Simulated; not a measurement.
Runs of the program on AlRu. It takes space group Pm-3m (No. 221, cubic). Conventional cell: a = 2.992 Å, b = 2.992 Å, c = 2.992 Å, α = 90.00°, β = 90.00°, γ = 90.00°. Ru (site symmetry m-3m) is surrounded by 8 Al at 2.59 Å. Al (site symmetry m-3m) has 8 Ru at 2.59 Å as nearest neighbours.

```csv
level,pressure (GPa)
PBEsol,-3.4
PBE,2.5
r2SCAN,(a)
LDA,-8.2
```

Alike in all rows: task band structure; potentials or basis all-electron LAPW, scalar-relativistic; no spin polarisation; cell as given; k mesh 9 × 9 × 9; cutoff (eV) 241; smearing fermi-dirac 0.05 eV; basis error allowed 0.001 eV/atom.

Question: Estimate the missing entries.

Answer: (a) -1.9.

Cost: 4 timed runs behind this took 11 to 25 s of wall time each, on one thread of AMD EPYC 7R43 (Zen 3) or Intel Xeon at 2.5 GHz (Skylake/Cascade Lake). Shared hosts; development build.
